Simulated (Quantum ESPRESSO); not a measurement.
# MnAu (P4/mmm) in Quantum ESPRESSO: a series of runs

One crystal, MnAu, is run at these levels: LDA; tasks: single point, equation of state.

Program: Quantum ESPRESSO 7.5. These are calculated values, not measurements. Logs are shortened: lines on timing, memory, paths and dates and some standing lists are left out, and cuts for length are marked.

### 1 The structure

It takes space group P4/mmm (No. 123, tetragonal). The conventional cell has a = 3.189 Å, b = 3.189 Å, c = 3.310 Å, α = 90.00°, β = 90.00°, γ = 90.00°. Au (site symmetry 4/mmm) is surrounded by 8 Mn at 2.80 Å and 4 Au at 3.19 Å. Around Mn (site symmetry 4/mmm) lie 8 Au at 2.80 Å and 4 Mn at 3.19 Å.

The cell comes from a database or a generator and needn't be the stable form of this composition.

### 2 Single point, LDA, collinear spin, ferromagnetic start, 15.82 Å³/atom

Contents of pw.in:

```
&CONTROL
  calculation = 'scf'
  prefix = 'pwscf'
  outdir = './tmp'
  pseudo_dir = './pseudo'
  tstress = .true.
  disk_io = 'nowf'
/
&SYSTEM
  ibrav = 0
  nat = 2
  ntyp = 2
  ecutwfc = 45
  ecutrho = 360
  nbnd = 23
  occupations = 'smearing'
  smearing = 'fd'
  degauss = 0.00367493
  nspin = 2
  starting_magnetization(1) = 0
  starting_magnetization(2) = 0.2667
/
&ELECTRONS
  conv_thr = 4d-10
  electron_maxstep = 120
  mixing_beta = 0.3
/
ATOMIC_SPECIES
Au   196.9666 au_lda_v1.uspp.F.UPF
Mn    54.9380 mn_lda_v1.5.uspp.F.UPF
CELL_PARAMETERS angstrom
   3.1236307145    0.0000000000    0.0000000000
   0.0000000000    3.1236307145    0.0000000000
   0.0000000000    0.0000000000    3.2422958166
ATOMIC_POSITIONS crystal
Au     0.0000000000    0.0000000000    0.0000000000
Mn     0.5000000000    0.5000000000    0.5000000000
K_POINTS automatic
8 8 8 0 0 0
```

Potentials or basis: GBRV 1.5 LDA.

The run is started by

```
> OMP_NUM_THREADS=1 mpirun -n 2 pw.x -nk 2 -in pw.in > pw.out
```

pw.out:

```text
This program is part of the open-source Quantum ESPRESSO suite
     for quantum simulation of materials; please cite
         "P. Giannozzi et al., J. Phys.:Condens. Matter 21 395502 (2009);
         "P. Giannozzi et al., J. Phys.:Condens. Matter 29 465901 (2017);
         "P. Giannozzi et al., J. Chem. Phys. 152 154105 (2020);
     in publications or presentations arising from this work. More details at

     Message from routine setup:
     using ibrav=0 with symmetry is DISCOURAGED, use correct ibrav instead

     K-points division:     npool     =       2
     Subspace diagonalization in iterative solution of the eigenvalue problem:
     a serial algorithm will be used

     G-vector sticks info
     --------------------
     sticks:   dense  smooth     PW     G-vecs:    dense   smooth      PW
     Sum         997     497    161                24593     8699    1607

     Using Slab Decomposition

     bravais-lattice index     =            0
     lattice parameter (alat)  =       5.9028  a.u.
     unit-cell volume          =     213.4856 (a.u.)^3
     number of atoms/cell      =            2
     number of atomic types    =            2
     number of electrons       =        26.00
     number of Kohn-Sham states=           23
     kinetic-energy cutoff     =      45.0000  Ry
     charge density cutoff     =     360.0000  Ry
     scf convergence threshold =      4.0E-10
     mixing beta               =       0.3000
     number of iterations used =            8  plain     mixing
     Exchange-correlation=  SLA  PZ   NOGX NOGC
                           (   1   1   0   0   0   0   0)

     celldm(1)=   5.902807  celldm(2)=   0.000000  celldm(3)=   0.000000
     celldm(4)=   0.000000  celldm(5)=   0.000000  celldm(6)=   0.000000

     crystal axes: (cart. coord. in units of alat)
               a(1) = (   1.000000   0.000000   0.000000 )
               a(2) = (   0.000000   1.000000   0.000000 )
               a(3) = (   0.000000   0.000000   1.037989 )

     reciprocal axes: (cart. coord. in units 2 pi/alat)
               b(1) = (  1.000000  0.000000  0.000000 )
               b(2) = (  0.000000  1.000000  0.000000 )
               b(3) = (  0.000000  0.000000  0.963401 )

     PseudoPot. # 1 for Au read from file:
     au_lda_v1.uspp.F.UPF
     Pseudo is Ultrasoft + core correction, Zval = 11.0
     Generated by new atomic code, or converted to UPF format
     Using radial grid of  985 points,  7 beta functions with:
                l(1) =   0
                l(2) =   0
                l(3) =   1
                l(4) =   1
                l(5) =   2
                l(6) =   2
                l(7) =   3
     Q(r) pseudized with  6 coefficients,  rinner =    1.900   1.900   1.900
                                                       1.900   1.900   1.900
                                                       1.900

     PseudoPot. # 2 for Mn read from file:
     mn_lda_v1.5.uspp.F.UPF
     Pseudo is Ultrasoft + core correction, Zval = 15.0
     Generated by new atomic code, or converted to UPF format
     Using radial grid of  859 points,  6 beta functions with:
                l(1) =   0
                l(2) =   0
                l(3) =   1
                l(4) =   1
                l(5) =   2
                l(6) =   2
     Q(r) pseudized with  8 coefficients,  rinner =    0.950   0.950   0.950
                                                       0.950   0.950

     atomic species   valence    mass     pseudopotential
     Au               11.00   196.96660     Au( 1.00)
     Mn               15.00    54.93800     Mn( 1.00)

     Starting magnetic structure
     atomic species   magnetization
     Au              0.000
     Mn              0.267

     16 Sym. Ops., with inversion, found

   Cartesian axes

     site n.     atom                  positions (alat units)
         1        Au     tau(   1) = (   0.0000000   0.0000000   0.0000000  )
         2        Mn     tau(   2) = (   0.5000000   0.5000000   0.5189947  )

     number of k points=    75  Fermi-Dirac smearing, width (Ry)=  0.0037
                       cart. coord. in units 2pi/alat
        k(    1) = (   0.0000000   0.0000000   0.0000000), wk =   0.0019531
        k(    2) = (   0.0000000   0.0000000   0.1204251), wk =   0.0039062
        k(    3) = (   0.0000000   0.0000000   0.2408502), wk =   0.0039062
        k(    4) = (   0.0000000   0.0000000   0.3612753), wk =   0.0039062
        k(    5) = (   0.0000000   0.0000000  -0.4817005), wk =   0.0019531
        k(    6) = (   0.0000000   0.1250000   0.0000000), wk =   0.0078125
[... 67 lines left out ...]
        k(   74) = (  -0.5000000  -0.5000000   0.3612753), wk =   0.0039062
        k(   75) = (  -0.5000000  -0.5000000  -0.4817005), wk =   0.0019531

     Dense  grid:    24593 G-vectors     FFT dimensions: (  36,  36,  40)

     Smooth grid:     8699 G-vectors     FFT dimensions: (  25,  25,  27)

     Check: negative core charge=   -0.000009
     Generating pointlists ...
     new r_m :   0.3618 (alat units)  2.1357 (a.u.) for type    1
     new r_m :   0.3618 (alat units)  2.1357 (a.u.) for type    2

     Initial potential from superposition of free atoms

     starting charge      25.4998, renormalised to      26.0000
     Starting wfcs are   22 randomized atomic wfcs +    1 random wfcs

     Self-consistent Calculation

     iteration #  1     ecut=    45.00 Ry     beta= 0.30
     Davidson diagonalization with overlap
     ethr =  1.00E-02,  avg # of iterations =  4.5

     total energy              =    -325.98500519 Ry
     estimated scf accuracy    <       0.60290857 Ry

     total magnetization       =     3.80 Bohr mag/cell
     absolute magnetization    =     3.83 Bohr mag/cell

     iteration #  2     ecut=    45.00 Ry     beta= 0.30
     Davidson diagonalization with overlap
     ethr =  2.32E-03,  avg # of iterations =  1.8

     total energy              =    -326.06776768 Ry
     estimated scf accuracy    <       0.02459925 Ry

     total magnetization       =     3.87 Bohr mag/cell
     absolute magnetization    =     3.94 Bohr mag/cell

     iteration #  3     ecut=    45.00 Ry     beta= 0.30
     Davidson diagonalization with overlap
     ethr =  9.46E-05,  avg # of iterations =  3.0

     total energy              =    -326.07292616 Ry
     estimated scf accuracy    <       0.00632325 Ry

     total magnetization       =     3.88 Bohr mag/cell
     absolute magnetization    =     3.95 Bohr mag/cell

     iteration #  4     ecut=    45.00 Ry     beta= 0.30
     Davidson diagonalization with overlap
     ethr =  2.43E-05,  avg # of iterations =  2.9

     total energy              =    -326.07429712 Ry
     estimated scf accuracy    <       0.00340432 Ry

     total magnetization       =     3.89 Bohr mag/cell
     absolute magnetization    =     3.97 Bohr mag/cell

     iteration #  5     ecut=    45.00 Ry     beta= 0.30
     Davidson diagonalization with overlap
     ethr =  1.31E-05,  avg # of iterations =  1.6

     negative rho (up, down):  0.000E+00 5.114E-05

     total energy              =    -326.07440494 Ry
     estimated scf accuracy    <       0.00029887 Ry

     total magnetization       =     3.89 Bohr mag/cell
     absolute magnetization    =     3.98 Bohr mag/cell

     iteration #  6     ecut=    45.00 Ry     beta= 0.30
     Davidson diagonalization with overlap
     ethr =  1.15E-06,  avg # of iterations =  5.0

     negative rho (up, down):  0.000E+00 5.422E-05

     total energy              =    -326.07447364 Ry
     estimated scf accuracy    <       0.00003895 Ry

     total magnetization       =     3.89 Bohr mag/cell
     absolute magnetization    =     3.99 Bohr mag/cell

     iteration #  7     ecut=    45.00 Ry     beta= 0.30
     Davidson diagonalization with overlap
     ethr =  1.50E-07,  avg # of iterations =  1.9

     negative rho (up, down):  0.000E+00 5.394E-05

     total energy              =    -326.07448083 Ry
     estimated scf accuracy    <       0.00000395 Ry

     total magnetization       =     3.89 Bohr mag/cell
     absolute magnetization    =     3.99 Bohr mag/cell

     iteration #  8     ecut=    45.00 Ry     beta= 0.30
     Davidson diagonalization with overlap
     ethr =  1.52E-08,  avg # of iterations =  2.3

     negative rho (up, down):  0.000E+00 5.378E-05

     total energy              =    -326.07448180 Ry
     estimated scf accuracy    <       0.00000019 Ry

     total magnetization       =     3.89 Bohr mag/cell
     absolute magnetization    =     3.99 Bohr mag/cell

     iteration #  9     ecut=    45.00 Ry     beta= 0.30
     Davidson diagonalization with overlap
     ethr =  7.20E-10,  avg # of iterations =  3.9

     negative rho (up, down):  0.000E+00 5.381E-05

     total energy              =    -326.07448186 Ry
     estimated scf accuracy    <       0.00000011 Ry

     total magnetization       =     3.89 Bohr mag/cell
     absolute magnetization    =     3.99 Bohr mag/cell

     iteration # 10     ecut=    45.00 Ry     beta= 0.30
     Davidson diagonalization with overlap
     ethr =  4.18E-10,  avg # of iterations =  1.5

     negative rho (up, down):  0.000E+00 5.378E-05

     total energy              =    -326.07448188 Ry
     estimated scf accuracy    <          2.3E-09 Ry

     total magnetization       =     3.89 Bohr mag/cell
     absolute magnetization    =     3.99 Bohr mag/cell

     iteration # 11     ecut=    45.00 Ry     beta= 0.30
     Davidson diagonalization with overlap
     ethr =  8.93E-12,  avg # of iterations =  3.2

     negative rho (up, down):  0.000E+00 5.366E-05

     Magnetic moment per site  (integrated on atomic sphere of radius R)
     atom   1 (R=0.362)  charge=  9.0261  magn=  0.0926
     atom   2 (R=0.362)  charge= 13.6020  magn=  3.6921

     End of self-consistent calculation

     Number of k-points >= 100: set verbosity='high' to print the bands.

     the Fermi energy is    15.2042 ev

!    total energy              =    -326.07448188 Ry
     estimated scf accuracy    <          3.7E-10 Ry
     smearing contrib. (-TS)   =      -0.00073133 Ry
     internal energy E=F+TS    =    -326.07375055 Ry

     The total energy is F=E-TS. E is the sum of the following terms:
     one-electron contribution =     -98.83208712 Ry
     hartree contribution      =      69.67482000 Ry
     xc contribution           =     -88.38790553 Ry
     ewald contribution        =    -208.52857790 Ry

     total magnetization       =     3.89 Bohr mag/cell
     absolute magnetization    =     3.99 Bohr mag/cell

     convergence has been achieved in  11 iterations

     Computing stress (Cartesian axis) and pressure

     negative rho (up, down):  0.000E+00 5.366E-05
          total   stress  (Ry/bohr**3)                   (kbar)     P=      -77.15
  -0.00051035   0.00000000   0.00000000          -75.07        0.00        0.00
   0.00000000  -0.00051035   0.00000000            0.00      -75.07        0.00
   0.00000000   0.00000000  -0.00055276            0.00        0.00      -81.31

=------------------------------------------------------------------------------=
   JOB DONE.
=------------------------------------------------------------------------------=
```

It took 27 s on 2 MPI ranks of Arm Neoverse V2, shared host; peak memory 0.32 GiB.

Results:

```yaml
Free_energy: -4436.4693 eV
Pressure: -7.7 GPa
Band_gap_on_the_k_mesh: none (metal or under the smearing width)
Net_moment: 3.89 μB per cell
Absolute_moment: 3.99 μB per cell
Site_moments: Au +0.09; Mn +3.69 μB
Valence_electrons_inside_the_program's_atomic_spheres: Au 9.03; Mn 13.60
```

### 3 Single point, LDA, collinear spin, ferromagnetic start, 16.15 Å³/atom

Edit pw.in of step 2 so:

```diff
@@ -31,5 +31,5 @@
 CELL_PARAMETERS angstrom
-   3.1236307145    0.0000000000    0.0000000000
-   0.0000000000    3.1236307145    0.0000000000
-   0.0000000000    0.0000000000    3.2422958166
+   3.1456288387    0.0000000000    0.0000000000
+   0.0000000000    3.1456288387    0.0000000000
+   0.0000000000    0.0000000000    3.2651296380
 ATOMIC_POSITIONS crystal
```

Potentials or basis: GBRV 1.5 LDA.

The run is started by

```
> OMP_NUM_THREADS=1 mpirun -n 2 pw.x -nk 2 -in pw.in > pw.out
```

Wall time 27 s (2 MPI ranks of Arm Neoverse V2, shared host); peak memory 0.32 GiB.

The run converged. Its results:

```yaml
Free_energy: -4436.4328 eV
Pressure: -10.0 GPa
Band_gap_on_the_k_mesh: none (metal or under the smearing width)
Net_moment: 3.92 μB per cell
Absolute_moment: 4.03 μB per cell
Site_moments: Au +0.09; Mn +3.74 μB
Valence_electrons_inside_the_program's_atomic_spheres: Au 9.07; Mn 13.61
```

### 4 Single point, LDA, collinear spin, ferromagnetic start, 16.49 Å³/atom

Edit pw.in of step 3 so:

```diff
@@ -31,5 +31,5 @@
 CELL_PARAMETERS angstrom
-   3.1456288387    0.0000000000    0.0000000000
-   0.0000000000    3.1456288387    0.0000000000
-   0.0000000000    0.0000000000    3.2651296380
+   3.1673235162    0.0000000000    0.0000000000
+   0.0000000000    3.1673235162    0.0000000000
+   0.0000000000    0.0000000000    3.2876484850
 ATOMIC_POSITIONS crystal
```

The run is started by

```
> OMP_NUM_THREADS=1 mpirun -n 2 pw.x -nk 2 -in pw.in > pw.out
```

Run time: 30 s. Hardware: 2 MPI ranks of Arm Neoverse V2, shared host; peak memory 0.32 GiB.

Results (log left out):

```
Free energy                                           : -4436.3873 eV
Pressure                                              : -12.0 GPa
Band gap on the k mesh                                : none (metal or under the smearing width)
Net moment                                            : 3.97 μB per cell
Absolute moment                                       : 4.08 μB per cell
Site moments                                          : Au +0.08; Mn +3.79 μB
Valence electrons inside the program's atomic spheres : Au 9.11; Mn 13.61
```

### 5 Single point, LDA, collinear spin, ferromagnetic start, 16.83 Å³/atom

Edit pw.in of step 4 so:

```diff
@@ -31,5 +31,5 @@
 CELL_PARAMETERS angstrom
-   3.1673235162    0.0000000000    0.0000000000
-   0.0000000000    3.1673235162    0.0000000000
-   0.0000000000    0.0000000000    3.2876484850
+   3.1887250000    0.0000000000    0.0000000000
+   0.0000000000    3.1887250000    0.0000000000
+   0.0000000000    0.0000000000    3.3098630000
 ATOMIC_POSITIONS crystal
```

The run is started by

```
> OMP_NUM_THREADS=1 mpirun -n 2 pw.x -nk 2 -in pw.in > pw.out
```

Wall time 30 s (2 MPI ranks of Arm Neoverse V2, shared host); peak memory 0.32 GiB.

The run converged. Its results:

* Free energy: -4436.3346 eV
* Pressure: -13.5 GPa
* Band gap on the k mesh: none (metal or under the smearing width)
* Net moment: 4.03 μB per cell
* Absolute moment: 4.13 μB per cell
* Site moments: Au +0.08; Mn +3.84 μB
* Valence electrons inside the program's atomic spheres: Au 9.15; Mn 13.62

### 6 Single point, LDA, collinear spin, ferromagnetic start, 17.16 Å³/atom

Edit pw.in of step 5 so:

```diff
@@ -31,5 +31,5 @@
 CELL_PARAMETERS angstrom
-   3.1887250000    0.0000000000    0.0000000000
-   0.0000000000    3.1887250000    0.0000000000
-   0.0000000000    0.0000000000    3.3098630000
+   3.2098429995    0.0000000000    0.0000000000
+   0.0000000000    3.2098429995    0.0000000000
+   0.0000000000    0.0000000000    3.3317832613
 ATOMIC_POSITIONS crystal
```

Potentials or basis: GBRV 1.5 LDA.

The run is started by

```
> OMP_NUM_THREADS=1 mpirun -n 2 pw.x -nk 2 -in pw.in > pw.out
```

It took 30 s on 2 MPI ranks of Arm Neoverse V2, shared host; peak memory 0.34 GiB.

It converged, with:

| Property | Result |
| --- | --- |
| Free energy | -4436.2758 eV |
| Pressure | -14.8 GPa |
| Band gap on the k mesh | none (metal or under the smearing width) |
| Net moment | 4.08 μB per cell |
| Absolute moment | 4.18 μB per cell |
| Site moments | Au +0.08; Mn +3.89 μB |
| Valence electrons inside the program's atomic spheres | Au 9.19; Mn 13.62 |

### 7 Single point, LDA, collinear spin, ferromagnetic start, 17.50 Å³/atom

Edit pw.in of step 6 so:

```diff
@@ -31,5 +31,5 @@
 CELL_PARAMETERS angstrom
-   3.2098429995    0.0000000000    0.0000000000
-   0.0000000000    3.2098429995    0.0000000000
-   0.0000000000    0.0000000000    3.3317832613
+   3.2306867199    0.0000000000    0.0000000000
+   0.0000000000    3.2306867199    0.0000000000
+   0.0000000000    0.0000000000    3.3534188238
 ATOMIC_POSITIONS crystal
```

The run is started by

```
> OMP_NUM_THREADS=1 mpirun -n 2 pw.x -nk 2 -in pw.in > pw.out
```

It took 37 s on 2 MPI ranks of Arm Neoverse V2, shared host; peak memory 0.34 GiB.

The run converged. Its results:

```
Free energy                                           : -4436.2118 eV
Pressure                                              : -16.0 GPa
Band gap on the k mesh                                : none (metal or under the smearing width)
Net moment                                            : 4.12 μB per cell
Absolute moment                                       : 4.23 μB per cell
Site moments                                          : Au +0.08; Mn +3.94 μB
Valence electrons inside the program's atomic spheres : Au 9.23; Mn 13.63
```

### 8 Single point, LDA, collinear spin, ferromagnetic start, 17.84 Å³/atom

Edit pw.in of step 7 so:

```diff
@@ -31,5 +31,5 @@
 CELL_PARAMETERS angstrom
-   3.2306867199    0.0000000000    0.0000000000
-   0.0000000000    3.2306867199    0.0000000000
-   0.0000000000    0.0000000000    3.3534188238
+   3.2512648972    0.0000000000    0.0000000000
+   0.0000000000    3.2512648972    0.0000000000
+   0.0000000000    0.0000000000    3.3747787553
 ATOMIC_POSITIONS crystal
```

The run is started by

```
> OMP_NUM_THREADS=1 mpirun -n 2 pw.x -nk 2 -in pw.in > pw.out
```

It took 37 s on 2 MPI ranks of Arm Neoverse V2, shared host; peak memory 0.34 GiB.

The run converged. Its results:

```
Free energy                                           : -4436.1428 eV
Pressure                                              : -17.2 GPa
Band gap on the k mesh                                : none (metal or under the smearing width)
Net moment                                            : 4.16 μB per cell
Absolute moment                                       : 4.26 μB per cell
Site moments                                          : Au +0.08; Mn +3.98 μB
Valence electrons inside the program's atomic spheres : Au 9.26; Mn 13.64
```

### 9 Equation of state, LDA, collinear spin, ferromagnetic start

Potentials or basis: GBRV 1.5 LDA.

This step only gathers the single runs of the series.

What came out:

```yaml
Equilibrium_volume: "14.94 Å³/atom (rough: see the caveat)"
Bulk_modulus_at_fixed_shape_and_positions: 156 GPa (rough)
```

Energy against volume, from the lowest point:
| volume (Å³/atom) | energy (meV/atom) |
| --- | --- |
| 15.818 | 0.00 |
| 16.154 | 18.25 |
| 16.491 | 41.01 |
| 16.827 | 67.37 |
| 17.164 | 96.76 |
| 17.500 | 128.78 |
| 17.837 | 163.27 |

Caveat: the minimum lies near or beyond the end of the volumes run; the cell was scaled at fixed shape and fractional positions, which overstates the stiffness of a crystal with free parameters, most of all of layers and chains.
